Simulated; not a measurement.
**Structures of SrAlGeH: which is lowest?**

Plane-wave DFT with scalar-relativistic PAW potentials, cutoff 420 eV, Γ-centred meshes chosen by cell and gap, Gaussian smearing with energies taken to zero width. Every cell was relaxed (cell and atoms) in a run of its own, within the symmetry of its start. Functional: PBE.

Relaxed structures (starts from databases or built by putting these elements on another compound's sites):
A. P4/nmm, 8 atoms in the computed cell, a = 4.153 Å, c = 9.157 Å; sites (symmetry × multiplicity) Sr 4mm × 2, Al -4m2 × 2, Ge 4mm × 2, H -4m2 × 2; start: built
B. P3m1, 4 atoms in the computed cell, a = 4.270 Å, c = 4.973 Å; sites (symmetry × multiplicity) Sr 3m. × 1, Al 3m. × 1, Ge 3m. × 1, H 3m. × 1; start: database

Rank them by energy. Could pressure change the order?

| structure | group | E − E(lowest) (meV/atom) | V (Å³/atom) | gap on mesh (eV) |
| --- | --- | --- | --- | --- |
| B | P3m1 | 0.0 | 19.63 | 0.72 |
| A | P4/nmm | 29.4 | 19.74 | 0.00 |

B is lowest, 29 meV/atom under A. The lowest is also the densest of these, so pressure wouldn't bring one of the others in at first order. Other structures may lie lower than all of these, and vibrations aren't counted.

Cost: of two timed runs behind this (PBE cell relaxation; inputs of 4 to 8 atoms), the shorter took 18 s of wall time and the longer 2.3 min, on 1 to 2 threads of Arm Neoverse V1 or Arm Neoverse V2. The hosts were shared with other jobs. The program was a development build.
